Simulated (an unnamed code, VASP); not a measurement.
## Cr: VASP beside the unnamed code

```
CELL_PARAMETERS angstrom
-1.42392 1.42392 1.42392
1.42392 -1.42392 1.42392
1.42392 1.42392 -1.42392
ATOMIC_POSITIONS crystal
Cr 0.00000 0.00000 0.00000
```

Alike in both runs: functional PBE; k mesh 20 × 20 × 20; occupations gaussian, width 0.1 eV; no spin polarisation.

The unnamed code relaxed the structure, and its values are those at the end. VASP's run is a single point on that final structure, the one shown.

|  | VASP | unnamed code |
| --- | --- | --- |
| version | VASP 6.6.1 | unnamed code |
| potentials or method | VASP PAW PBE potentials, release 64 (Cr_pv) | scalar-relativistic, plane waves, PAW |
| plane-wave cutoff (eV) | 520 | 420 |
| valence electrons in the cell | 12 | 14 |

```tsv
	VASP	unnamed code	unnamed code less VASP
gap on the k mesh at the Fermi level (eV)	none	none	-
pressure (GPa)	-1.1	0.0	+1.14
```

A gap of «none» marks a metal or a gap that the smearing closes. The two sets of potentials don't hold the same shells in valence.

Caveats: the run has no spin polarisation. Spin polarisation is off, so any magnetic state and its effect on volume and gap are missing.

How long it took:

|  | VASP | unnamed code |
| --- | --- | --- |
| wall time | not given | 11 s |
| run on | 1 core | 1 thread |
| processor | Intel Xeon 6975P-C | not recorded |
| launch command | `mpirun -np 1 vasp_std > vasp.out` | `dft run input.yaml --threads 1 --pin off --max-ram 2560MiB --backend cpu --events-out ev --progress --plain --runs-dir out` |

Each time is that of a single run on a host shared with other jobs, which can slow it. The unnamed code's time covers its whole relaxation, of 4 steps. The unnamed code was a development build. These times show the scale of the cost.
